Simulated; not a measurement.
Runs of the program on BaC2. It takes space group R-3m (No. 166, trigonal). Conventional cell: a = 5.238 Å, b = 5.238 Å, c = 7.458 Å, α = 90.00°, β = 90.00°, γ = 120.00°. Ba (site symmetry -3m) is surrounded by 8 C at 3.08 to 3.10 Å. Around C (site symmetry 3m) lie 1 C at 1.27 Å. The cell comes from a database or a generator and needn't be the stable form of this composition.

| screening (1/Å) | gap on the mesh (eV) | pressure (GPa) | largest force (eV/Å) |
| --- | --- | --- | --- |
| 0.1 | 3.01 | -2.2 | 0.95 |
| 0.15 | 2.84 | -2.2 | (b) |
| 0.3 | 2.43 | -2.1 | 0.87 |
| 0.2 | 2.68 | -2.2 | (a) |

Alike in all rows: task single point; level HSE06 form with a typed share of exact exchange; potentials or basis built-in PAW; no spin polarisation; cell as given; k mesh 4 × 4 × 4; cutoff (eV) 420; smearing fermi-dirac 0.05 eV.

Problem. Estimate the missing entries.

Solution. (a) 0.93; (b) 0.94.

Caveats: spin-orbit coupling is left out, which moves the levels of the heavy elements; the PAW data sets come from PBE, with cores solved anew for the run's functional, which leaves a small shift of forces and pressure; the thresholds are loose for stress.

A k mesh can miss the band edges, and the runs leave out spin-orbit coupling on Ba.

Timing: 4 timed runs behind this (inputs of 3 atoms) took 24 to 28 s of wall time each, on 2 threads of Intel Xeon at 2.7 GHz. Launch command: `dft run input.yaml --threads 2 --pin off --max-ram 5632MiB --backend cpu --events-out ev --progress --plain --runs-dir out`. The hosts were shared, so the times are rough. The program was a development build.
